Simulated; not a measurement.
# Ca3PbO: the effect of target pressure

Crystal: Ca3PbO.

```
Pb Ca O
1.0
     4.84700    0.00000    0.00000
     0.00000    4.84700    0.00000
     0.00000    0.00000    4.84700
Pb Ca O
1 3 1
Direct
  0.00000 0.00000 0.00000
  0.50000 0.50000 0.00000
  0.50000 0.00000 0.50000
  0.00000 0.50000 0.50000
  0.50000 0.50000 0.50000
```

Alike in all runs:

- Program: an electronic-structure code
- Task: relaxation of cell and atoms
- Functional: PBEsol
- Potentials or basis: built-in PAW
- Cutoff: 420 eV (not typed: the program's choice for these potentials)
- k mesh: 6 × 6 × 6
- Occupations: fermi-dirac, width 0.05 eV
- Spin: no spin polarisation

Each run relaxes the cell or the atoms first.

| target pressure | relaxed volume (Å³/atom) |
| --- | --- |
| 0 GPa | 22.10 |
| 2 GPa | 21.39 |
| 5 GPa | ? |
| 10 GPa | 19.37 |
| 20 GPa | 17.77 |
| 30 GPa | 16.64 |

Question: What does the run with target pressure 5 GPa give?

Answer: Relaxed volume 20.51 Å³/atom.

Worked out: In Murnaghan's law V^(-B') rises as a straight line in P. The other rows fit best with B' = 3.8, V0 = 22.09 Å³/atom and B0 = 59 GPa, which gives 20.52 Å³/atom at 5 GPa, against the run's 20.51.

Caveats: the plane-wave basis is chosen anew once the cell has moved, so the energies of steps on either side of that aren't comparable; the PAW data sets come from PBE, with cores solved anew for the run's functional, which leaves a small shift of forces and pressure; the volume moved by over 15 % (some runs).

Time and hardware: 6 timed runs behind this (PBEsol cell relaxation; inputs of 5 atoms) took 15 to 19 s of wall time each (median 17 s), on 2 threads of Arm Neoverse V2. Launch command: `dft run input.yaml --threads 2 --pin off --max-ram 5632MiB --backend cpu --events-out ev --progress --plain --runs-dir out`. The hosts were shared, and the program was a development build.
